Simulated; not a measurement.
Structure search for ZnCd3S4

The calculation used DFT PBE, scalar-relativistic, plane waves, PAW. Settings: cutoff 420 eV, Γ-centred meshes spaced at most about 0.3 Å⁻¹ (2π included), Gaussian smearing. No spin polarisation.

Formation energies are uncorrected and refer to the elements' standard structures at the same level.

These are static total energies at zero pressure. Only the structures computed here compete, so a lower one can exist. Kohn–Sham gaps at this level usually fall short of measured ones. The reference form of S is held partly by dispersion forces, which this level lacks.

Invented guesses and database cells were relaxed alike, and ends that match in structure were merged. ΔE counts from the first row. Coordination counts S atoms around Cd and Zn (those within 1.25 times the shortest such distance or 1.15 times the sum of covalent radii). The ends were matched against large subsets of the Crystallography Open Database and the Materials Project, so a missing match doesn't prove that a structure is unreported.

```json
{"#": "1", "reached from": "a Materials Project cell", "type and space group": "P-43m (No. 215)", "atoms": "8", "Å³/atom": "24.4", "coordination": "Zn 4, Cd 4", "ΔE (meV/atom)": "0", "gap on mesh (eV)": "1.21", "in databases": "Materials Project"}
{"#": "2", "reached from": "Zn and Cd ordered on zinc blende sites", "type and space group": "P-4m2 (No. 115)", "atoms": "8", "Å³/atom": "24.4", "coordination": "Zn 4, Cd 4", "ΔE (meV/atom)": "3", "gap on mesh (eV)": "1.17", "in databases": "no match"}
{"#": "3", "reached from": "Zn and Cd ordered on wurtzite sites", "type and space group": "P3m1 (No. 156)", "atoms": "8", "Å³/atom": "24.5", "coordination": "Zn 4, Cd 4", "ΔE (meV/atom)": "13", "gap on mesh (eV)": "1.19", "in databases": "no match"}
{"#": "4", "reached from": "Zn/Cd ordered on a cell of ZnS", "type and space group": "P3m1 (No. 156)", "atoms": "8", "Å³/atom": "24.5", "coordination": "Zn 4, Cd 4", "ΔE (meV/atom)": "13", "gap on mesh (eV)": "1.15", "in databases": "no match"}
```

The first two are tied within the noise. The first: Space group P-43m (No. 215), cubic, a = 5.803 Å. Zn is surrounded by 4 S at 2.38 Å; Cd is surrounded by 4 S at 2.56 Å; S is surrounded by 1 Zn at 2.38 Å and 3 Cd at 2.56 Å. Its energy over the elements is −0.689 eV/atom. Whether it is stable depends on the other phases of the system, which aren't compared here. Materials Project cells can be hypothetical, and an observed structure of this formula, if there is one, may be missing.

Space group P-43m (No. 215). a = 5.803 Å, b = 5.803 Å, c = 5.803 Å, α = 90.00°, β = 90.00°, γ = 90.00°
```csv
atom,site,symmetry,x,y,z
Zn,1a,-43m,0.0000,0.0000,0.0000
Cd,3c,-42.m,0.0000,0.5000,0.5000
S,4e,.3m,0.7631,0.7631,0.2369
```

The second: Space group P-4m2 (No. 115), tetragonal, a = 4.087 Å, c = 11.708 Å. Zn has 4 S at 2.40 Å; around Cd on a site of symmetry 2mm lie 4 S at 2.55–2.56 Å; around Cd on a site of symmetry -4m2 lie 4 S at 2.55 Å; around S on its first site lie 4 Cd at 2.55 Å; 1 more site not described. Counting S atoms around Cd and Zn, the first and the second both have Zn 4, Cd 4. Shaken at random and relaxed again, row 2 came back. Cells without such a test can be saddle points.

All four structures keep tetrahedral cations and nearly the same volume, so they differ mainly in cation order and layer stacking, which costs little between isovalent Zn and Cd. The main strain comes from size: Cd's larger shell keeps Cd–S at 2.56 Å against 2.38 Å for Zn–S in the cubic cell. There every S has one Zn and three Cd neighbours and can relieve the mismatch by moving towards Zn. The tie with the tetragonal cell, where some S atoms have only Cd neighbours, suggests that this uniform environment brings little extra gain.

Cd-rich zinc cadmium sulfides are usually wurtzite-type solid solutions, whereas the lowest cells here are cubic or tetragonal. A possible cause is the restriction to small ordered cells, which may omit better cation arrangements on the wurtzite lattice. The 13 meV/atom of the wurtzite-derived row therefore doesn't establish a preference for zinc blende stacking. The negative formation energy mainly reflects metal–sulfur bonding and isn't evidence that Zn and Cd favour ordering.
